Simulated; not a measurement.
Al: the effect of functional

Al:

```
CELL_PARAMETERS angstrom
2.81246 0.00000 0.00000
-1.40623 2.43566 0.00000
0.00000 0.00000 4.86685
ATOMIC_POSITIONS crystal
Al 0.33333 0.66667 0.25000
Al 0.66667 0.33333 0.75000
```

This isn't the form of Al at room conditions, which is fcc.

Alike in all runs:

* Program: an electronic-structure code
* Task: band structure
* Potentials or basis: all-electron LAPW, scalar-relativistic
* Basis error allowed: 0.001 eV/atom
* k mesh: 11 × 11 × 6
* Occupations: fermi-dirac, width 0.05 eV
* Spin: no spin polarisation

| functional | cutoff | pressure (GPa) |
| --- | --- | --- |
| PBEsol | 138 eV (chosen from the basis error) | ? |
| LDA | 139 eV (chosen from the basis error) | -3.0 |
| r2SCAN | 138 eV (chosen from the basis error) | -2.7 |

**Question.** What does the run with functional PBEsol give?

**Answer.** Pressure -1.3 GPa.

Wall-clock times with 2 atoms in the input: PBEsol band structure, 5.8 s; r2SCAN band structure, 5.9 s; LDA band structure, 6.5 s. They ran on one thread of Arm Neoverse V2. This isn't a like-for-like benchmark. The hosts were shared, and the program was a development build.
